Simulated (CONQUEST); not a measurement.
# Sr2SnO4 under changes of volume

One of the cells (14.586 Å³/atom); the others are scaled copies at fixed shape and fractional positions:

```xyz
14
Lattice="4.0370 0.0000 0.0000 0.0000 4.0370 0.0000 0.0000 0.0000 12.5300" Properties=species:S:1:pos:R:3 pbc="T T T"
Sn    0.0000    0.0000    0.0000
Sn    2.0185    2.0185    6.2650
Sr    0.0000    0.0000    8.1069
Sr    2.0185    2.0185    1.8419
Sr    0.0000    0.0000    4.4231
Sr    2.0185    2.0185   10.6881
O     0.0000    2.0185    0.0000
O     2.0185    0.0000    6.2650
O     0.0000    2.0185    6.2650
O     2.0185    0.0000    0.0000
O     0.0000    0.0000   10.6129
O     2.0185    2.0185    4.3479
O     0.0000    0.0000    1.9171
O     2.0185    2.0185    8.1821
```

| Quantity | Value |
| --- | --- |
| Program | CONQUEST 1.3 |
| Functional | PBE |
| Potentials or basis | PseudoDojo NC PBE, SZ, grid of 48 × 48 × 144 points |
| k mesh | 7 × 7 × 3 |
| Occupations | fermi-dirac, width 0.05 eV |
| Spin | no spin polarisation |

| volume (Å³/atom) | energy over the lowest point (meV/atom) | pressure (GPa) | gap on the mesh (eV) | largest force (eV/Å) |
| --- | --- | --- | --- | --- |
| 13.711 | 313.46 | 42.2 | 1.72 | 6.309 |
| 14.003 | 240.92 | 37.5 | 1.52 | 5.955 |
| 14.294 | 177.55 | 32.1 | 1.34 | 5.579 |
| 14.586 | 123.38 | 27.5 | 1.16 | 5.111 |
| 14.878 | 76.07 | 24.5 | 0.99 | 4.847 |
| 15.170 | ? | ? | ? | ? |
| 15.461 | 0.00 | 17.4 | 0.68 | 4.250 |

Task: What does the run at 15.170 Å³/atom give?

Result: Energy over the lowest point 34.68 meV/atom; pressure 20.9 GPa; gap on the mesh 0.83 eV; largest force 4.579 eV/Å.

Worked out: A Birch-Murnaghan fit of order 3 (a polynomial in V^(-2/3)) to the other rows has no minimum within the range. It gives 35.22 meV/atom at 15.170 Å³/atom, against the run's 34.68, and -dE/dV = 20.8 GPa, against 20.9. A straight line through the other rows of the gap, of slope -8.65 eV per unit of ln V, gives 0.83 eV, against the run's 0.83.

Energies are extrapolated to zero smearing.

Caveats: the atomic basis is small; spin-orbit coupling is left out, which moves the levels of the heavy elements; an odd mesh through Γ misses points on the zone boundary, where band edges often lie; the basis of atomic orbitals isn't converged, which shifts pressures, moduli and gaps; forces of over 1 eV/Å show positions far from the minimum, so gaps and moduli don't describe the material at rest.

Cost: 7 timed runs behind this (PBE equation of state) took 2.1 to 2.5 min of wall time each (median 2.2 min), on one thread of Intel Xeon Platinum 8488C (Sapphire Rapids). Launch command: `OMP_NUM_THREADS=1 Conquest`. The hosts were shared with other jobs.
